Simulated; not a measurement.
Ti on a Ga site in GaAs

Theory: DFT LDA, scalar-relativistic, plane waves, PAW. Settings: 420 eV cutoff, 3×3×3 k-mesh, Gaussian smearing of 0.02 eV, collinear spin.

Host crystal, relaxed:

```
CELL_PARAMETERS angstrom
0.00000 2.80169 2.80169
2.80169 0.00000 2.80169
2.80169 2.80169 0.00000
ATOMIC_POSITIONS crystal
Ga 0.00000 0.00000 0.00000
As 0.75000 0.75000 0.75000
```

Supercell of 32 atoms, rows in host cell vectors: 3 -1 -1; -1 3 -1; -1 -1 3. Atoms relax at the host's cell from a start displaced at random by 0.06 Å near the defect, so other minima may exist. The cell is small, so energies carry finite-size errors of tenths of an eV. The host's Kohn–Sham gap is 0.49 eV.

Defect: Ti on a Ga site, charge 0.

Command:

```bash
dft run input.yaml --threads 4 --pin off --max-ram 8192MiB --backend cpu --events-out ev --progress --plain --runs-dir out
```

The input:

```yaml
crystal:
  lattice:
    - [-5.6033815714, 5.6033815714, 5.6033815714]
    - [5.6033815714, -5.6033815714, 5.6033815714]
    - [5.6033815714, 5.6033815714, -5.6033815714]
  atoms:
    - { symbol: Ti, position: [0.0006809508, 0.2630545053, 0.749361746], spin: 2.0 }
    - { symbol: Ga, position: [0.0, 0.5, 0.5] }
    - { symbol: Ga, position: [0.0, 0.75, 0.25] }
    - { symbol: Ga, position: [0.25, 0.0, 0.75] }
    - { symbol: Ga, position: [0.0, 0.0, 0.0] }
    - { symbol: Ga, position: [0.25, 0.25, 0.5] }
    - { symbol: Ga, position: [0.25, 0.5, 0.25] }
    - { symbol: Ga, position: [0.5, 0.75, 0.75] }
    - { symbol: Ga, position: [0.25, 0.75, 0.0] }
    - { symbol: Ga, position: [0.5, 0.0, 0.5] }
    - { symbol: Ga, position: [0.5, 0.25, 0.25] }
    - { symbol: Ga, position: [0.75, 0.5, 0.75] }
    - { symbol: Ga, position: [0.5, 0.5, 0.0] }
    - { symbol: Ga, position: [0.75, 0.75, 0.5] }
    - { symbol: Ga, position: [0.75, 0.0, 0.25] }
    - { symbol: Ga, position: [0.75, 0.25, 0.0] }
    - { symbol: As, position: [0.7493288021, 0.0179049544, 0.5121747722] }
    - { symbol: As, position: [0.75, 0.25, 0.25] }
    - { symbol: As, position: [0.75, 0.5, 0.0] }
    - { symbol: As, position: [0.0, 0.75, 0.5] }
    - { symbol: As, position: [0.75, 0.75, 0.75] }
    - { symbol: As, position: [0.0, 0.0, 0.25] }
    - { symbol: As, position: [-0.0049641964, 0.2457069417, -0.0006162382] }
    - { symbol: As, position: [0.25, 0.5, 0.5] }
    - { symbol: As, position: [-0.0041845009, 0.4826776549, 0.7449266735] }
    - { symbol: As, position: [0.25, 0.75, 0.25] }
    - { symbol: As, position: [0.25, 0.0, 0.0] }
    - { symbol: As, position: [0.5, 0.25, 0.5] }
    - { symbol: As, position: [0.2476497065, 0.2538303227, 0.7488840308] }
    - { symbol: As, position: [0.5, 0.5, 0.25] }
    - { symbol: As, position: [0.5, 0.75, 0.0] }
    - { symbol: As, position: [0.5, 0.0, 0.75] }
  host:
    lattice:
      - [0.0, 2.8016907857, 2.8016907857]
      - [2.8016907857, 0.0, 2.8016907857]
      - [2.8016907857, 2.8016907857, 0.0]
    atoms:
      - { symbol: Ga, position: [0.0, 0.0, 0.0] }
      - { symbol: As, position: [0.75, 0.75, 0.75] }
basis:
  ecutwfc: 420
  xc_grid: 2
kpoints:
  mp_grid: { grid: [3, 3, 3], shift: [0.0, 0.0, 0.0] }
hamiltonian:
  xc: lda
scf:
  occupations: { method: gaussian, width: 0.02 }
output:
  forces: true
  stress: false
  eigenvalues: true
  populations: true
  charged_corrections:
    defect_position: [0.0, 0.25, 0.75]
    epsilon: [[15.8256, 0.0, 0.0], [0.0, 15.8256, 0.0], [0.0, 0.0, 15.8256]]
magnetization:
  spin_polarized: true
relax:
  adjacent_minimum: "off"
  f_tol: 0.025
  max_steps: 45
```

From the output:

```
Warning: RAYON_NUM_THREADS=4 ignored (pool sized by the plan → 4); use --threads N
Crystal: 32 atoms, lattice volume = 703.737 Å³
Basis set: ecut = 420 eV, 13811 PW (Γ), exchange–correlation on 144×144×144 points (8 copies of the dense FFT grid, shifted against one another)
Bands: 270, of which v1, the nominal top of the filled ones, is band 224 counted from 1 (223 counted from 0)
Symmetry: 1 space group operations
Space group: P1 (ITA 1), of the structure as read, at distance tolerance 8.9e-5 Å
k-points: 14 of 27 (time reversal used)
relax step   1: F+E_penalty+E_count = -134442.47361558 eV  Δ(F+E_penalty+E_count) = +0.000e0 eV  max|allowed force component| = 2.957e0 eV/Å  Δτ_max = 0.0000 Å
relax step   2: F+E_penalty+E_count = -134443.14470438 eV  Δ(F+E_penalty+E_count) = -6.711e-1 eV  max|allowed force component| = 5.113e-1 eV/Å  Δτ_max = 0.1566 Å
relax step   3: F+E_penalty+E_count = -134443.18700342 eV  Δ(F+E_penalty+E_count) = -4.230e-2 eV  max|allowed force component| = 1.724e-2 eV/Å  Δτ_max = 0.0607 Å
relax step   4: F+E_penalty+E_count = -134443.18700664 eV  Δ(F+E_penalty+E_count) = -3.220e-6 eV  max|allowed force component| = 1.725e-2 eV/Å  Δτ_max = 0.0000 Å
SCF converged after 8 iterations
Free energy (F): -134443.187007 eV
E sigma→0 (E₀):  -134443.184864 eV
Fermi energy:    8.908976 eV
```

The relaxation gained 0.71 eV in 4 steps. It took 29 min on 4 threads of Arm Neoverse V2, on a shared host, peak memory 5.8 GiB.